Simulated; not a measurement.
LaP: the effect of functional

LaP:

```xyz
2
Lattice="0.0000 3.0521 3.0521 3.0521 0.0000 3.0521 3.0521 3.0521 0.0000" Properties=species:S:1:pos:R:3 pbc="T T T"
La    0.0000    0.0000    0.0000
P     3.0521    3.0521    3.0521
```

The cell isn't the ideal one: volume scaled by 1.04.

Alike in all runs:

- Program: an electronic-structure code
- Task: single point
- Potentials or basis: all-electron LAPW, scalar-relativistic
- Cutoff: 148 eV (chosen from the basis error)
- Basis error allowed: 0.001 eV/atom
- k mesh: 8 × 8 × 8
- Occupations: fermi-dirac, width 0.05 eV
- Spin: no spin polarisation

```csv
functional,gap on the mesh (eV),pressure (GPa)
LDA,none,-5.7
PBEsol,?,?
r2SCAN,0.14,-1.2
```

**Question.** What does the run with functional PBEsol give?

**Answer.** gap on the mesh none; pressure -4.2 GPa.

Caveats: spin-orbit coupling is left out, which moves the levels of the heavy elements (some runs).

A k mesh can miss the band edges.

A gap of «none» marks a metal or a gap under the smearing width.

Wall times with 2 atoms in the input: PBEsol single point, 2.5 s; r2SCAN single point, 3.3 s; LDA single point, 3.6 s. They ran on 2 threads of AMD EPYC 7R43 (Zen 3). This isn't a like-for-like benchmark. The hosts were shared, so the times are rough. The program was a development build.
